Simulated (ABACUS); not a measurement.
# ZrS (Fm-3m) in ABACUS: notebook

One crystal, ZrS, is run at these levels: PBE; tasks: equation of state.

Program: ABACUS 3.10.1. These are calculated values, not measurements. Logs are shortened: lines on timing, memory, paths and dates and some standing lists are left out, and cuts for length are marked.

### 1 Starting point

The structure is cubic, space group Fm-3m (No. 225). Conventional cell: a = 5.250 Å, b = 5.250 Å, c = 5.250 Å, α = 90.00°, β = 90.00°, γ = 90.00°. Around Zr (site symmetry m-3m) lie 6 S at 2.62 Å. Around S (site symmetry m-3m) lie 6 Zr at 2.62 Å.

### 2 Equation of state, PBE, 17.00 Å³/atom (volume scaled by 0.94)

INPUT reads:

```
INPUT_PARAMETERS
suffix              ZrS
calculation         scf
basis_type          lcao
pseudo_dir          ./
orbital_dir         ./
symmetry            1
dft_functional      pbe
ecutwfc             100
pseudo_rcut         10
nspin               1
nbands              13
ks_solver           genelpa
smearing_method     fd
smearing_sigma      0.00367493
scf_thr             1e-07
scf_nmax            100
mixing_type         broyden
mixing_beta         0.7
cal_force           1
cal_stress          1
out_mul             1
```

STRU reads:

```
ATOMIC_SPECIES
Zr 91.2240 Zr.upf
S 32.0600 S.upf

NUMERICAL_ORBITAL
Zr_confined-atom_8au_2s1p1d.orb
S_confined-atom_7au_1s1p.orb

LATTICE_CONSTANT
1.8897261246

LATTICE_VECTORS
0.0000000000 2.5714135354 2.5714135354
2.5714135354 0.0000000000 2.5714135354
2.5714135354 2.5714135354 0.0000000000

ATOMIC_POSITIONS
Direct

Zr
0.0
1
0.0000000000 0.0000000000 0.0000000000 1 1 1

S
0.0
1
0.5000000000 0.5000000000 0.5000000000 1 1 1
```

KPT reads:

```
K_POINTS
0
Gamma
9 9 9 0 0 0
```

Potentials or basis: PseudoDojo NC SR 0.4.1 PBE standard, SZ LCAO (the cutoffs set its grid).

Launch:

```sh
$ OMP_NUM_THREADS=1 mpirun -np 4 abacus > log
```

running log:

```text
ABACUS v3.10.1

               Atomic-orbital Based Ab-initio Computation at UStc

 ------------------------------------------------------------------------------------

 READING GENERAL INFORMATION
                           global_out_dir = OUT.ZrS/
                           global_in_card = INPUT
                               pseudo_dir = ./
                              orbital_dir = ./
                                    DSIZE = 4
                                    GSIZE = 1
[... 5 lines left out ...]

 READING ATOM TYPE 1
                               atom label = Zr
                      L=0, number of zeta = 2
                      L=1, number of zeta = 1
                      L=2, number of zeta = 1
             number of atom for this type = 1

 READING ATOM TYPE 2
                               atom label = S
                      L=0, number of zeta = 1
                      L=1, number of zeta = 1
             number of atom for this type = 1

                        TOTAL ATOM NUMBER = 2
DIRECT COORDINATES
    atom                   x                   y                   z     mag                  vx                  vy                  vz
taud_Zr1            0.0000000000        0.0000000000        0.0000000000  0.0000        0.0000000000        0.0000000000        0.0000000000
taud_S1            0.5000000000        0.5000000000        0.5000000000  0.0000        0.0000000000        0.0000000000        0.0000000000

                          Volume (Bohr^3) = 229.479
                             Volume (A^3) = 34.0052

 Lattice vectors: (Cartesian coordinate: in unit of a_0)
                   +0            +2.57141            +2.57141
             +2.57141                  +0            +2.57141
             +2.57141            +2.57141                  +0
 Reciprocal vectors: (Cartesian coordinate: in unit of 2 pi/a_0)
            -0.194446           +0.194446           +0.194446
            +0.194446           -0.194446           +0.194446
            +0.194446           +0.194446           -0.194446
 The esolver type has been set to : ksdft_lcao

                PAO radial cut off (Bohr) = 10

 Read in pseudopotential file is Zr.upf
                     pseudopotential type = NC
          exchange-correlation functional = PBE
                 nonlocal core correction = 1
                        valence electrons = 12
                                     lmax = 2
                           number of zeta = 4
[... 7 lines left out ...]
                PAO radial cut off (Bohr) = 10

 Read in pseudopotential file is S.upf
                     pseudopotential type = NC
          exchange-correlation functional = PBE
                 nonlocal core correction = 1
                        valence electrons = 6
                                     lmax = 2
                           number of zeta = 2
                     number of projectors = 6
                           L of projector = 0
                           L of projector = 0
                           L of projector = 1
                           L of projector = 1
                           L of projector = 2
                           L of projector = 2
     initial pseudo atomic orbital number = 14

 SETUP THE ELECTRONS NUMBER
            electron number of element Zr = 12
      total electron number of element Zr = 12
             electron number of element S = 6
       total electron number of element S = 6
            AUTOSET number of electrons:  = 18
                           occupied bands = 9
                                   NLOCAL = 14
                                   NBANDS = 13
                                   NBANDS = 13
                                   NLOCAL = 14

%%%%%%%%%%%%%%%%%%%%%%%%%%%%%%%%%%%%%%%%%%%%%%%%%%%%%%%%%%%%%%%%%%%%%%%%%%%%%%%%%%%%%%%%%%%%%%%%%%%%%%%%%%
 Warning: the number of valence electrons in pseudopotential > 4 for Zr: [Kr] 4d2 5s2
 Pseudopotentials with additional electrons can yield (more) accurate outcomes, but may be less efficient.
 If you're confident that your chosen pseudopotential is appropriate, you can safely ignore this warning.
%%%%%%%%%%%%%%%%%%%%%%%%%%%%%%%%%%%%%%%%%%%%%%%%%%%%%%%%%%%%%%%%%%%%%%%%%%%%%%%%%%%%%%%%%%%%%%%%%%%%%%%%%%

 SETUP THE PLANE WAVE BASIS
 energy cutoff for charge/potential (unit:Ry) = 400
            fft grid for charge/potential = [ 45, 45, 45 ]
                        fft grid division = [ 3, 3, 3 ]
        big fft grid for charge/potential = [ 15, 15, 15 ]
                                     nbxx = 900
                                     nrxx = 24300

[... 69 lines left out ...]
K-POINTS REDUCTION ACCORDING TO SYMMETRY
     IBZ    DIRECT_X    DIRECT_Y    DIRECT_Z  WEIGHT  ibz2bz
       1  0.00000000  0.00000000  0.00000000  0.0014       0
       2  0.11111111  0.11111111  0.11111111  0.0110       1
       3  0.22222222  0.22222222  0.22222222  0.0110       2
       4  0.33333333  0.33333333  0.33333333  0.0110       3
       5  0.44444444  0.44444444  0.44444444  0.0110       4
       6  0.11111111  0.11111111  0.00000000  0.0082      10
[... 22 lines left out ...]
      29  0.44444444  0.33333333  0.11111111  0.0329     112
      30 -0.44444444  0.44444444  0.22222222  0.0658     113
[... 5 further k points ...]

                               nkstot now = 35
[... K-POINTS DIRECT COORDINATES: 35 rows ...]

           k-point number in this process = 35
       minimum distributed K point number = 35
[... stars of the k points ...]

[... K-POINTS CARTESIAN COORDINATES: 35 rows ...]

[... K-POINTS DIRECT COORDINATES: 35 rows ...]

 SETUP PLANE WAVES FOR WAVE FUNCTIONS
     energy cutoff for wavefunc (unit:Ry) = 100
              fft grid for wave functions = [ 45, 45, 45 ]
                    number of plane waves = 5029
                         number of sticks = 379

 PARALLEL PW FOR WAVE FUNCTIONS
     PROC   COLUMNS(POT)             PW
        1             94           1255
        2             95           1258
        3             95           1258
        4             95           1258
 --------------- sum -------------------
        4            379           5029

 SET NONLOCAL PSEUDOPOTENTIAL PROJECTORS
 SET NONLOCAL PSEUDOPOTENTIAL PROJECTORS
 max number of nonlocal projetors among all species is 6

 -------------------------------------------
 SELF-CONSISTENT
 -------------------------------------------

 SETUP SEARCHING RADIUS FOR PROGRAM TO SEARCH ADJACENT ATOMS
                  longest orb rcut (Bohr) = 8
   longest nonlocal projector rcut (Bohr) = 1.66
                     search radius (Bohr) = 19.3
              searching radius is (Bohr)) = 19.3
         searching radius unit is (Bohr)) = 1.89
                         PeriodicBoundary = 1
                        Radius(unit:lat0) = 10.2
                                   glayer = [ 5, 5, 5 ]
                             glayer_minus = [ 4, 4, 4 ]

Find the coordinate range of the input atom(unit:lat0).
                                  min_tau = [ -20.6, -20.6, -20.6 ]
                                  max_tau = [ 23.1, 23.1, 23.1 ]
                                BoxNumber = [ 9, 9, 9 ]

 SETUP EXTENDED REAL SPACE GRID FOR GRID INTEGRATION
                          real space grid = [ 45, 45, 45 ]
                 big cell numbers in grid = [ 15, 15, 15 ]
             meshcell numbers in big cell = [ 3, 3, 3 ]
                        extended fft grid = [ 22, 22, 22 ]
                dimension of extened grid = [ 60, 60, 60 ]
                            UnitCellTotal = 125
              Atom number in sub-FFT-grid = 2
    Local orbitals number in sub-FFT-grid = 14
                                ParaV.nnr = 3787
                                 init_chg = atomic

 LCAO ALGORITHM --------------- ION=   1  ELEC=   1--------------------------------

 Density error is 0.0574674995067
----------------------------------------------------------
     Energy           Rydberg                 eV
----------------------------------------------------------
 E_KohnSham     -123.3393123931      -1678.1174359485
 E_Harris       -122.7706202756      -1670.3799827430
 E_Fermi        1.2256968076         16.6764606038
----------------------------------------------------------
[... 58 lines left out ...]
 Density error is 5.56428553294e-08
----------------------------------------------------------
     Energy           Rydberg                 eV
----------------------------------------------------------
 E_KohnSham     -123.3397855639      -1678.1238737668
 E_KS(sigma->0) -123.3393701894      -1678.1182223074
 E_Harris       -123.3397858619      -1678.1238778219
 E_band         -2.6918473189        -36.6244616837
 E_one_elec     -11.3486340598       -154.4060877296
 E_Hartree      16.0252837139        218.0351705750
 E_xc           -26.9513245019       -366.6915818727
 E_Ewald        -101.0642799672      -1375.0500718207
 E_entropy(-TS) -0.0008307489        -0.0113029188
 E_descf        0.0000000000         0.0000000000
 E_exx          0.0000000000         0.0000000000
 E_Fermi        1.2553569175         17.0800071020
----------------------------------------------------------

 charge density convergence is achieved
 final etot is -1678.1238738 eV
 EFERMI = 17.080007102 eV

 STATE ENERGY(eV) AND OCCUPATIONS    NSPIN == 1
 1/35 kpoint (Cartesian) = 0.0000 0.0000 0.0000 (959 pws)
       1       -32.5501     0.00274348
       2       -10.7092     0.00274348
       3       -10.7092     0.00274348
       4       -10.7092     0.00274348
       5      -0.185253     0.00274348
       6        12.5796     0.00274348
       7        12.5796     0.00274348
       8        12.5796     0.00274348
       9        15.4938     0.00274348
      10        15.4938     0.00274348
      11        15.4938     0.00274348
      12        16.7018     0.00274206
      13        16.7018     0.00274206
[... 61 lines left out ...]
 6/35 kpoint (Cartesian) = 0.0000 0.0000 0.043210 (970 pws)
       1       -32.5436      0.0164609
       2       -10.7648      0.0164609
       3       -10.7280      0.0164609
       4       -10.7280      0.0164609
       5      0.0491207      0.0164609
       6        11.0216      0.0164609
       7        12.1789      0.0164609
       8        12.1789      0.0164609
       9        15.1286      0.0164609
      10        16.3774      0.0164609
      11        16.3774      0.0164609
      12        16.8488      0.0163008
      13        18.1511    8.18950e-12

[... levels at 29 further k points ...]

 correction force for each atom along direction 1 is -1.02687e-14
 correction force for each atom along direction 2 is 1.32859e-14
 correction force for each atom along direction 3 is -4.45386e-15
------------------------------------------------------------------------------------------
 TOTAL-FORCE (eV/Angstrom)
------------------------------------------------------------------------------------------
                       Zr1         0.0000000000         0.0000000000         0.0000000000
                        S1         0.0000000000         0.0000000000         0.0000000000
------------------------------------------------------------------------------------------

----------------------------------------------------------------
 TOTAL-STRESS (KBAR)
----------------------------------------------------------------
       247.5554729218        -0.0000000000         0.0000000000
        -0.0000000000       247.5554729218         0.0000000000
         0.0000000000        -0.0000000000       247.5554729218
----------------------------------------------------------------
 TOTAL-PRESSURE: 247.555473 KBAR

 --------------------------------------------
 !FINAL_ETOT_IS -1678.1238737668081740 eV
 --------------------------------------------
```

Wall time 1.9 s (4 MPI ranks of Intel Xeon Platinum 8488C (Sapphire Rapids), shared host); peak memory 0.4 GiB.

These settings aren't checked as converged: the numbers below hold their error.

What came out:

| Property | Result |
| --- | --- |
| Free energy | -1678.1239 eV |
| Pressure | 24.8 GPa |
| Band gap on the k mesh | none (metal or under the smearing width) |
| Mulliken charges | Zr +0.55; S -0.55 e |

Caveat: the atomic orbitals were generated for these runs and aren't a published set; Mulliken charges move with the basis; the basis of atomic orbitals isn't converged, which shifts pressures, moduli and gaps.

### 3 Equation of state, PBE, 17.36 Å³/atom (volume scaled by 0.96)

INPUT is that of step 2.

STRU, as its differences from that of step 2:

```diff
@@ -12,5 +12,5 @@
 LATTICE_VECTORS
-0.0000000000 2.5714135354 2.5714135354
-2.5714135354 0.0000000000 2.5714135354
-2.5714135354 2.5714135354 0.0000000000
+0.0000000000 2.5895226780 2.5895226780
+2.5895226780 0.0000000000 2.5895226780
+2.5895226780 2.5895226780 0.0000000000
```

KPT is that of step 2.

Potentials or basis: PseudoDojo NC SR 0.4.1 PBE standard, SZ LCAO (the cutoffs set its grid).

Launch:

```sh
$ OMP_NUM_THREADS=1 mpirun -np 4 abacus > log
```

Run time: 1.9 s. Hardware: 4 MPI ranks of Intel Xeon Platinum 8488C (Sapphire Rapids), shared host; peak memory 0.4 GiB.

These settings aren't checked as converged: the numbers below hold their error.

Results:

- Free energy: -1678.2249 eV
- Pressure: 20.1 GPa
- Band gap on the k mesh: none (metal or under the smearing width)
- Mulliken charges: Zr +0.56; S -0.56 e

Caveat: the atomic orbitals were generated for these runs and aren't a published set; Mulliken charges move with the basis; the basis of atomic orbitals isn't converged, which shifts pressures, moduli and gaps.

### 4 Equation of state, PBE, 17.73 Å³/atom (volume scaled by 0.98)

INPUT is that of step 3.

STRU, as its differences from that of step 3:

```diff
@@ -12,5 +12,5 @@
 LATTICE_VECTORS
-0.0000000000 2.5895226780 2.5895226780
-2.5895226780 0.0000000000 2.5895226780
-2.5895226780 2.5895226780 0.0000000000
+0.0000000000 2.6073820195 2.6073820195
+2.6073820195 0.0000000000 2.6073820195
+2.6073820195 2.6073820195 0.0000000000
```

KPT is that of step 3.

Launch:

```sh
$ OMP_NUM_THREADS=1 mpirun -np 4 abacus > log
```

It took 1.9 s on 4 MPI ranks of Intel Xeon Platinum 8488C (Sapphire Rapids), shared host; peak memory 0.4 GiB.

The run converged, but some of its settings lie outside the range that counts as converged, so its numbers aren't taken as properties of the crystal.

What came out:

- Free energy: -1678.3060 eV
- Pressure: 15.9 GPa
- Band gap on the k mesh: none (metal or under the smearing width)
- Mulliken charges: Zr +0.57; S -0.57 e

Caveat: the atomic orbitals were generated for these runs and aren't a published set; Mulliken charges move with the basis; the basis of atomic orbitals isn't converged, which shifts pressures, moduli and gaps.

### 5 Equation of state, PBE, 18.09 Å³/atom

INPUT is that of step 4.

STRU, as its differences from that of step 4:

```diff
@@ -12,5 +12,5 @@
 LATTICE_VECTORS
-0.0000000000 2.6073820195 2.6073820195
-2.6073820195 0.0000000000 2.6073820195
-2.6073820195 2.6073820195 0.0000000000
+0.0000000000 2.6250000000 2.6250000000
+2.6250000000 0.0000000000 2.6250000000
+2.6250000000 2.6250000000 0.0000000000
```

KPT is that of step 4.

Launch:

```sh
$ OMP_NUM_THREADS=1 mpirun -np 4 abacus > log
```

It took 1.8 s on 4 MPI ranks of Intel Xeon Platinum 8488C (Sapphire Rapids), shared host; peak memory 0.4 GiB.

The run converged, but some of its settings lie outside the range that counts as converged, so its numbers aren't taken as properties of the crystal.

What came out:

```yaml
Free_energy: -1678.3690 eV
Pressure: 12.1 GPa
Band_gap_on_the_k_mesh: none (metal or under the smearing width)
Mulliken_charges: Zr +0.57; S -0.57 e
```

Caveat: the atomic orbitals were generated for these runs and aren't a published set; Mulliken charges move with the basis; the basis of atomic orbitals isn't converged, which shifts pressures, moduli and gaps.

### 6 Equation of state, PBE, 18.45 Å³/atom (volume scaled by 1.02)

INPUT is that of step 5.

STRU, as its differences from that of step 5:

```diff
@@ -12,5 +12,5 @@
 LATTICE_VECTORS
-0.0000000000 2.6250000000 2.6250000000
-2.6250000000 0.0000000000 2.6250000000
-2.6250000000 2.6250000000 0.0000000000
+0.0000000000 2.6423846126 2.6423846126
+2.6423846126 0.0000000000 2.6423846126
+2.6423846126 2.6423846126 0.0000000000
```

KPT is that of step 5.

Potentials or basis: PseudoDojo NC SR 0.4.1 PBE standard, SZ LCAO (the cutoffs set its grid).

Launch:

```sh
$ OMP_NUM_THREADS=1 mpirun -np 4 abacus > log
```

It took 1.8 s on 4 MPI ranks of Intel Xeon Platinum 8488C (Sapphire Rapids), shared host; peak memory 0.4 GiB.

The run converged, but some of its settings lie outside the range that counts as converged, so its numbers aren't taken as properties of the crystal.

What came out:

```
Free energy            : -1678.4158 eV
Pressure               : 8.7 GPa
Band gap on the k mesh : none (metal or under the smearing width)
Mulliken charges       : Zr +0.58; S -0.58 e
```

Caveat: the atomic orbitals were generated for these runs and aren't a published set; Mulliken charges move with the basis; the basis of atomic orbitals isn't converged, which shifts pressures, moduli and gaps.

### 7 Equation of state, PBE, 18.81 Å³/atom (volume scaled by 1.04)

INPUT is that of step 6.

STRU, as its differences from that of step 6:

```diff
@@ -12,5 +12,5 @@
 LATTICE_VECTORS
-0.0000000000 2.6423846126 2.6423846126
-2.6423846126 0.0000000000 2.6423846126
-2.6423846126 2.6423846126 0.0000000000
+0.0000000000 2.6595434350 2.6595434350
+2.6595434350 0.0000000000 2.6595434350
+2.6595434350 2.6595434350 0.0000000000
```

KPT is that of step 6.

Launch:

```sh
$ OMP_NUM_THREADS=1 mpirun -np 4 abacus > log
```

Wall time 1.7 s (4 MPI ranks of Intel Xeon Platinum 8488C (Sapphire Rapids), shared host); peak memory 0.4 GiB.

These settings aren't checked as converged: the numbers below hold their error.

Results:

```
Free energy            : -1678.4478 eV
Pressure               : 5.6 GPa
Band gap on the k mesh : none (metal or under the smearing width)
Mulliken charges       : Zr +0.58; S -0.58 e
```

Caveat: the atomic orbitals were generated for these runs and aren't a published set; Mulliken charges move with the basis; the basis of atomic orbitals isn't converged, which shifts pressures, moduli and gaps.

### 8 Equation of state, PBE, 19.17 Å³/atom (volume scaled by 1.06)

INPUT is that of step 7.

STRU, as its differences from that of step 7:

```diff
@@ -12,5 +12,5 @@
 LATTICE_VECTORS
-0.0000000000 2.6595434350 2.6595434350
-2.6595434350 0.0000000000 2.6595434350
-2.6595434350 2.6595434350 0.0000000000
+0.0000000000 2.6764836589 2.6764836589
+2.6764836589 0.0000000000 2.6764836589
+2.6764836589 2.6764836589 0.0000000000
```

KPT is that of step 7.

Launch:

```sh
$ OMP_NUM_THREADS=1 mpirun -np 4 abacus > log
```

It took 1.7 s on 4 MPI ranks of Intel Xeon Platinum 8488C (Sapphire Rapids), shared host; peak memory 0.4 GiB.

These settings aren't checked as converged: the numbers below hold their error.

What came out:

```yaml
Free_energy: -1678.4666 eV
Pressure: 2.8 GPa
Band_gap_on_the_k_mesh: none (metal or under the smearing width)
Mulliken_charges: Zr +0.59; S -0.59 e
```

Caveat: the atomic orbitals were generated for these runs and aren't a published set; Mulliken charges move with the basis; the basis of atomic orbitals isn't converged, which shifts pressures, moduli and gaps.

### 9 Equation of state, PBE

Potentials or basis: PseudoDojo NC SR 0.4.1 PBE standard, SZ LCAO (the cutoffs set its grid).

This step only gathers the single runs of the series.

The run converged, but some of its settings lie outside the range that counts as converged, so its numbers aren't taken as properties of the crystal.

Results:

```
Equilibrium volume : 19.57 Å³/atom (rough: see the caveat)
Bulk modulus       : 129 GPa (rough)
```

Caveat: the atomic orbitals were generated for these runs and aren't a published set; the minimum lies near or beyond the end of the volumes run; the basis of atomic orbitals isn't converged, which shifts pressures, moduli and gaps.
